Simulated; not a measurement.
CaBr2 (space group Pnnm) relaxed with several functionals (plane waves to 420 eV, scalar-relativistic PAW, no spin-orbit coupling, symmetry kept). The database cell has 32.74 Å³/atom; its temperature or method isn't stated, so the comparison with it is no error of the functional. No moments.

| functional | conventional cell | V (Å³/atom) | against the database cell (%) | gap on mesh (eV) | largest moment (μB) |
| --- | --- | --- | --- | --- | --- |
| PBE | a = 6.710 Å, b = 6.969 Å, c = 4.387 Å, α = 90.00°, β = 90.00°, γ = 90.00° | 34.19 | 4.4 | 4.55 | 0.00 |
| LDA | a = 6.344 Å, b = 6.748 Å, c = 4.210 Å, α = 90.00°, β = 90.00°, γ = 90.00° | 30.04 | -8.3 | 4.27 | 0.00 |
| PBE+D3(BJ) | a = 6.472 Å, b = 6.894 Å, c = 4.299 Å, α = 90.00°, β = 90.00°, γ = 90.00° | 31.97 | -2.3 | 4.54 | 0.00 |

Time and hardware: 3 of the runs behind this (inputs of 6 atoms) took 32 to 98 s of wall time each, on 1 to 2 threads of Arm Neoverse V2 or Intel Xeon Platinum 8488C (Sapphire Rapids). The hosts were shared, and the program was a development build.
